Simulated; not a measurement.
Structure: a free-standing 2H monolayer of MoS2, at its r2SCAN minimum. The sheet's in-plane cell has a = 3.184 Å, b = 3.184 Å (γ = 120.0°), and its outermost atoms lie 3.10 Å apart along the normal. Around Mo lie 6 S at 2.41 Å; around S lie 3 Mo at 2.41 Å.

The questions ask for values computed with an electronic-structure code on this geometry. No magnetic order and no zero-point or thermal motion.

Given (12×12×1 mesh): With r2SCAN the valence top lies at Γ and the conduction bottom at K, 1.67 eV higher; the smallest vertical gap, at K, is 1.76 eV.

Problem. How does the gap change from r2SCAN to LDA (12×12×1)?

Solution. LDA gives an indirect gap of 1.59 eV, from Γ to K; the least direct gap is 1.66 eV at K. The gap differs by -0.08 eV from r2SCAN's.

Problem. How does the gap change from r2SCAN to PBE+SOC (12×12×1)?

Solution. With PBE+SOC the gap is 1.58 eV and direct, at K. Spin-orbit coupling itself accounts for -0.01 eV. The gap differs by -0.09 eV from r2SCAN's.

Problem. How does the gap change from r2SCAN to PBE0 (6×6×1)?

Solution. With PBE0 the gap is 2.78 eV and direct, at K. The gap differs by +1.11 eV from r2SCAN's.

Problem. Estimate the gap with Hartree-Fock on 6×6×1.

Solution. With Hartree-Fock the gap is 5.54 eV and direct, at K. The gap differs by +3.87 eV from r2SCAN's.

Problem. How do these values compare with experiment?

Solution.
Set against measured values:
- Gap, measured 1.93 eV (excitonic), the middle of 20 reports from 1.82 to 2.75 eV: r2SCAN 1.67 (-0.26), LDA 1.59 (-0.34), PBE+SOC 1.58 (-0.35), PBE0 2.78 (+0.85), Hartree-Fock 5.54 (+3.61) eV. Source: 1.93 eV (optical gap: neutral exciton X0 PL emission, lower end of the reported range 1.93-1.95 eV across samples; 4 K; photoluminescence; monolayer; on hBN; Exciton emission line, not the quasiparticle gap; hBN-encapsulated; lower end of a range over several samples including commercial crystals, not assigned to the grown crystal; “Single crystals of the layered dichalcogenides MoS2 and WS2 grown by liquid phase transport”, 2019, arxiv:1906.06769).
- An end of the range of reports. Source: 1.82 eV (optical gap, PL emission peak (excitonic); photoluminescence; monolayer; on SiO2/Si; excitonic PL emission peak, not the quasiparticle gap; CVD monolayer on SiO2/Si; “Unraveling electronic structure of GeS through ARPES and its correlation with anisotropic optical and transport behavior”, 2024, arxiv:2405.14817).
- An end of the range of reports. Source: 2.75 eV (quasiparticle (electronic) gap from STS, without graphene; 77 K; scanning tunnelling spectroscopy; monolayer; STS gap of a supported CVD monolayer; substrate screening affects the value, and the substrate is not stated in the passage; “Slow cooling and efficient extraction of C-exciton hot carriers in MoS2 monolayer”, 2017, pmc:5227064).
Measured gaps include zero-point and thermal shifts, optical ones also the exciton binding, and spin-orbit coupling, which only the levels marked +SOC hold. Reports marked as nanostructured, strained, doped, implanted or mixed samples, and transport gaps, were set aside.

The meshes of the hybrids are coarse, so their gaps aren't converged to the digits shown.

Run times: 8 timed runs behind this (inputs of 3 atoms) needed 3.2 to 71 s of wall time each (median 19 s), on 4 threads of Arm Neoverse V2. Among them: LDA single point, 3.2 s; PBE band structure, 4.6 s; r2SCAN single point, 9.3 s; PBE relaxation, 18 s; r2SCAN relaxation, 25 s; PBE0 single point, 51 s. Launch command: `dft run input.yaml --threads 4 --pin off --max-ram 7372MiB --backend cpu --events-out ev --progress --plain --runs-dir out`. This isn't a like-for-like benchmark. The hosts were shared, so the times are rough. The program was a development build.
